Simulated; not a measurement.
# V4GaSe8 (F-43m): magnetic orders compared

The task here is to estimate one member of a computed series from the others.

Method: DFT PBE, scalar-relativistic, plane waves, PAW.

## The starting structure

Symmetry: F-43m, No. 216, cubic system. The conventional cell has a = 10.237 Å, b = 10.237 Å, c = 10.237 Å, α = 90.00°, β = 90.00°, γ = 90.00°. Around V (site symmetry 3m) lie 6 Se at 2.44 to 2.69 Å. Around Ga (site symmetry -43m) lie 4 Se at 2.44 Å. Around Se (site symmetry 3m) lie 3 V at 2.44 Å. Around Se (site symmetry 3m) lie 1 Ga at 2.44 Å and 3 V at 2.69 Å.

Structure file:

```
CELL_PARAMETERS angstrom
0.00000 5.11830 5.11830
5.11830 0.00000 5.11830
5.11830 5.11830 0.00000
ATOMIC_POSITIONS crystal
V 0.60375 0.60375 0.60375
V 0.18874 0.60375 0.60375
V 0.60375 0.60375 0.18874
V 0.60375 0.18874 0.60375
Ga 0.00000 0.00000 0.00000
Se 0.36891 0.36891 0.36891
Se 0.89328 0.36891 0.36891
Se 0.36891 0.36891 0.89328
Se 0.36891 0.89328 0.36891
Se 0.86223 0.86223 0.86223
Se 0.41332 0.86223 0.86223
Se 0.86223 0.86223 0.41332
Se 0.86223 0.41332 0.86223
```

This cell comes from an earlier session at PBE: 20.628 Å³/atom at 0.00 GPa, on a 6×6×6 mesh.

Set-up of the first run:

input.yaml reads:

```yaml
crystal:
  lattice:
    - [0.0, 5.1183037523, 5.1183037523]
    - [5.1183037523, 0.0, 5.1183037523]
    - [5.1183037523, 5.1183037523, 0.0]
  atoms:
    - { symbol: V, position: [0.6037548498, 0.6037548498, 0.6037548498], spin: 2.0 }
    - { symbol: V, position: [0.1887354505, 0.6037548498, 0.6037548498], spin: 2.0 }
    - { symbol: V, position: [0.6037548498, 0.6037548498, 0.1887354505], spin: 2.0 }
    - { symbol: V, position: [0.6037548498, 0.1887354505, 0.6037548498], spin: -2.0 }
    - { symbol: Ga, position: [0.0, 0.0, 0.0] }
    - { symbol: Se, position: [0.3689074864, 0.3689074864, 0.3689074864] }
    - { symbol: Se, position: [0.8932775407, 0.3689074864, 0.3689074864] }
    - { symbol: Se, position: [0.3689074864, 0.3689074864, 0.8932775407] }
    - { symbol: Se, position: [0.3689074864, 0.8932775407, 0.3689074864] }
    - { symbol: Se, position: [0.8622277507, 0.8622277507, 0.8622277507] }
    - { symbol: Se, position: [0.413316748, 0.8622277507, 0.8622277507] }
    - { symbol: Se, position: [0.8622277507, 0.8622277507, 0.413316748] }
    - { symbol: Se, position: [0.8622277507, 0.413316748, 0.8622277507] }
basis:
  ecutwfc: 420
  ecutrho_ratio: 4
kpoints:
  mp_grid: { grid: [6, 6, 6] }
hamiltonian:
  xc: pbe
scf:
  occupations: { method: gaussian, width: 0.05 }
  lower_state_search: "off"
output:
  forces: true
  stress: true
  eigenvalues: true
  populations: true
magnetization:
  spin_polarized: true
```

Run with:

```console
$ dft run input.yaml --threads 4 --pin off --max-ram 10240MiB --backend cpu --events-out ev --progress --plain --runs-dir out
```

Steps of the session up to this table: Ferrimagnetic, in the cell as typed; Antiferromagnetic, in the cell as typed; No spin polarisation.

One table of the session follows, with a row left open; its other results are not shown here.

It belongs to the step «The orders side by side». 

| order | above the lowest (meV/atom) | largest moment (μB) | pressure (GPa) |
| --- | --- | --- | --- |
| ferromagnetic | 0.0 | 1.17 | 0.0 |
| ferrimagnetic, in the cell as typed | 17.1 | 1.20 | -0.8 |
| antiferromagnetic, in the cell as typed | ? | ? | ? |
| no spin polarisation | 30.9 | 0.00 | -1.9 |

**Question.** Estimate the row for antiferromagnetic, in the cell as typed.

The run gave: above the lowest (meV/atom): 20.3; largest moment (μB): 0.82; pressure (GPa): -0.9. In the column «above the lowest (meV/atom)» it lies between ferrimagnetic, in the cell as typed (17.1) and no spin polarisation (30.9).

The first row is the run of the earlier session that started with parallel moments (-4553.4524 eV/atom).

Caveats from the session: Only these orders were tried, at zero temperature; the one found in experiment may not be among them.

Wall time of the runs with 13 atoms in the input, where recorded: PBE single point (3 runs), 14 s to 3.4 min each; PBE cell relaxation, 5 min. They ran on 4 threads of Arm Neoverse V1. The times give a sense of scale, and aren't a controlled comparison. The hosts were shared, and the program was a development build.
